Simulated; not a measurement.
The system is Ac.

```
Ac
1.0
     0.00000    2.65550    2.65550
     2.65550    0.00000    2.65550
     2.65550    2.65550    0.00000
Ac
1
Direct
  0.00000 0.00000 0.00000
```

* Program: an electronic-structure code
* Task: relaxation of cell and atoms
* Functional: PBE
* Potentials or basis: built-in PAW earlier set
* Cutoff: 590 eV (not typed: the program's choice for these potentials)
* k mesh: 9 × 9 × 9
* Occupations: fermi-dirac, width 0.05 eV
* Spin: no spin polarisation

At the start: volume 37.45 Å³/atom.

**Question.** How do energy, volume and symmetry change on relaxing?

**Answer.** It ends after 5 steps and the volume is 45.53 Å³/atom (+21.6 %); space group Fm-3m (No. 225, to 0.05 Å).

The path:
| step | energy change (eV) | largest force (eV/Å) | volume (Å³) |
| --- | --- | --- | --- |
| 1 | 0.0000 | 0.0000 | 37.45 |
| 2 | -0.1306 | 0.0000 | 43.20 |
| 3 | -0.1404 | 0.0000 | 45.23 |
| 4 | -0.1406 | 0.0000 | 45.53 |
| 5 | -0.1409 | 0.0000 | 45.53 |

Final structure:
```
Ac
1.0
     0.00000    2.83408    2.83408
     2.83408    0.00000    2.83408
     2.83408    2.83408    0.00000
Ac
1
Direct
  0.00000 0.00000 0.00000
```

Caveat: the volume moved by over 15 %; the plane-wave basis is chosen anew once the cell has moved, so the energies of steps on either side of that aren't comparable.

The PBE cell relaxation behind this took 10 s of wall time on 2 threads of Arm Neoverse V1, with a peak memory of 0.4 GiB. Launch command: `dft run input.yaml --threads 2 --pin off --max-ram 5632MiB --backend cpu --events-out ev --progress --plain --runs-dir out`. The host was shared, and the program was a development build.
